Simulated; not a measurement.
## HfOs: a sweep of one setting

```yaml
crystal:
  lattice:
    - [3.23900, 0.00000, 0.00000]
    - [0.00000, 3.23900, 0.00000]
    - [0.00000, 0.00000, 3.23900]
  atoms:
    - { symbol: Hf, position: [0.00000, 0.00000, 0.00000] }
    - { symbol: Os, position: [0.50000, 0.50000, 0.50000] }
```

Atoms are numbered in the order listed.

The cell is COD entry 1523505, as deposited and not checked against the literature; nothing was relaxed.

No spin–orbit coupling, which matters for the heavy atoms here.

Method: DFT, PBE, all-electron LAPW, scalar-relativistic.

Numerical set-up: a Γ-centred 10×10×10 k mesh, Fermi–Dirac smearing of 0.05 eV, basis error target 1 meV/atom, no spin polarisation. One setting is then changed at a time.

```csv
LAPW cutoff (eV),free energy less the base's (meV/atom),P (GPa)
272 (base),0.0,4.31
90,328,9.03
120,73.0,5.37
260,0.1,4.31
500,-0.2,4.31
```

Timing: 5 timed runs behind this (inputs of 2 atoms) took 9.2 to 36 s of wall time each (median 15 s), on one thread of Intel Xeon 6975P-C (Granite Rapids), where recorded. Some hosts were shared, and the program was a development build.
